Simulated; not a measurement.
BaCu2GeS4: field gradients at two levels of theory

Cell: a structure deposited in the COD, ions relaxed with PBE at fixed cell.

Space group P3_121 (No. 152); a = 6.2150, c = 15.5340 Å, γ = 120.00°.

| site | Wyckoff | site symmetry | x | y | z |
| --- | --- | --- | --- | --- | --- |
| Ba | 3b | .2. | 0.5647 | 0.9999 | 0.8333 |
| Cu | 6c | 1 | 0.9298 | 0.5767 | 0.9224 |
| Ge | 3a | .2. | 0.9998 | 0.7111 | 0.6666 |
| S13 | 6c | 1 | 0.6657 | 0.7642 | 0.6687 |
| S19 | 6c | 1 | 0.0438 | 0.5126 | 0.7813 |

One atom of each set is listed.

First run. All values are calculated (DFT, PBE, plane waves and PAW, scalar-relativistic, 420 eV cutoff, Γ-centred 5×5×2 k-points, Fermi–Dirac smearing 0.02 eV), not measured.

```tsv
site	V_zz (10²¹ V/m²)	η
Ba	7.30	0.38
Cu	-1.64	0.41
Ge	1.64	0.65
S13	12.92	0.84
S19	13.36	0.74
```

Second run. The same atoms and settings, except that the functional is r2SCAN and the cutoff is 500 eV.

(1) Given the first result, estimate the second.

## Answers

(1) 

| site | V_zz | η | change of V_zz |
| --- | --- | --- | --- |
| Ba | 7.58 | 0.37 | +0.28 |
| Cu | -2.06 | 0.30 | -0.42 |
| Ge | 1.67 | 0.63 | +0.03 |
| S13 | 13.21 | 0.77 | +0.29 |
| S19 | 13.69 | 0.67 | +0.33 |

The largest change of V_zz is on Cu, from -1.64 to -2.06. In per cent, |V_zz| changes by +4 on Ba, +26 on Cu, +1 on Ge, +2 on S (all sites that start above 0.5).

For the first run: Without spin–orbit coupling (the program notes it for Ba) the gradients can shift by some per cent, and by up to a factor of two, as the program warns.
For the second run: The largest force is 0.3 eV/Å, so the atoms aren't at the calculated equilibrium and relaxing them would move these values. Without spin–orbit coupling (the program notes it for Ba) the gradients can shift by some per cent, and by up to a factor of two, as the program warns.

Timing: of two timed runs behind this (inputs of 24 atoms), the shorter needed 4.7 min of wall time and the longer 6.4 min, on one thread of Intel Xeon Platinum 8259CL (Skylake/Cascade Lake). Launch command: `dft run input.yaml --threads 1 --pin off --max-ram 3072MiB --backend cpu --events-out ev --progress --plain --runs-dir out`. The hosts were shared with other jobs. The program was a development build.
